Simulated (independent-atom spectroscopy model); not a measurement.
Simulated for a thin foil from relativistic binary-encounter-Bethe cross sections with tabulated yields, Coster-Kronig feeding and branching; no absorption or detector response. Only a fixed set of main lines is modelled (Kα, Kβ; from Sc Lℓ, Lη, Lα, Lβ1-4,6,15, Lγ1-3; from Gd Mα and Mβ, which are rough), and Siegbahn partners within 80 eV are merged at their weighted mean. Lines under 0.5 % are left out. Conditions: 200 keV beam, spectrum up to 20 keV.

Q: Which composition gives this spectrum?

| energy (keV) | relative intensity |
| --- | --- |
| 0.500 | 4.5 |
| 0.510 | 1.3 |
| 0.572 | 28.5 |
| 0.581 | 8.9 |
| 0.652 | 2.0 |
| 2.270 | 86.3 |
| 2.307 | 100.0 |
| 2.362 | 45.3 |
| 2.464 | 6.2 |
| 5.412 | 55.9 |
| 5.947 | 7.2 |
| 8.953 | 2.8 |
| 10.172 | 5.5 |
| 10.268 | 48.7 |
| 10.994 | 0.51 |
| 11.812 | 0.69 |
| 11.931 | 2.4 |
| 12.213 | 18.9 |
| 12.269 | 10.3 |
| 12.390 | 2.7 |
| 14.291 | 3.8 |
| 14.625 | 0.62 |
| 14.738 | 0.75 |

In this model the signal per atom, relative to the largest, is 0.647 for the peak at 5.412, 1.00 for the peak at 2.270, 0.579 for the peak at 2.307.

A. Tl₂Cr₂S
B. TlCr₅S₈
C. TlCr₃S₅
D. TlCrS₂

A: D. Assignments: 0.500 Cr Lℓ, 0.510 Cr Lη, 0.572 Cr Lα1,2, 0.581 Cr Lβ1, 0.652 Cr Lβ3,4, 2.270 Tl Mα1,2, 2.307 S Kα1,2, 2.362 Tl Mβ, 2.464 S Kβ1,3, 5.412 Cr Kα1,2, 5.947 Cr Kβ1,3, 8.953 Tl Lℓ, 10.172 Tl Lα2, 10.268 Tl Lα1, 10.994 Tl Lη, 11.812 Tl Lβ6, 11.931 Tl Lβ4, 12.213 Tl Lβ1, 12.269 Tl Lβ2,15, 12.390 Tl Lβ3, 14.291 Tl Lγ1, 14.625 Tl Lγ2, 14.738 Tl Lγ3. Intensity over signal per atom gives Cr 55.9/0.647 ≈ 86, Tl 86.3/1.00 ≈ 86, S 100.0/0.579 ≈ 170, in the ratio 1 : 1 : 2.
